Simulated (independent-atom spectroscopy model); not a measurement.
**SrGaSiH: microprobe k-ratios**

Material: SrGaSiH, density 4.074 g/cm³ (from a cell in the Crystallography Open Database). Simulated microprobe data: single-scattering Monte Carlo (8000 tracks, Dirac elastic cross sections, Joy-Luo stopping), k-ratios against notional pure-element standards, absorption on the way out, no fluorescence or Coster-Kronig feeding. H to Be give no line.

Beam 10 keV at normal incidence, take-off angle 40°.

```tsv
line	mass share (%)	k-ratio	k / mass fraction	escaping fraction	mean depth (nm)
Sr Lα	47.0	0.397	0.84	0.81	210
Ga Lα	37.4	0.336	0.90	0.77	220
Si Kα	15.1	0.148	0.98	0.80	210
```

Run: 0.46 s of CPU time on 1 thread of Intel(R) Xeon(R) Processor @ 2.60GHz (shared host), peak memory 0.87 GiB. The time includes the standards where they had not yet been cached.
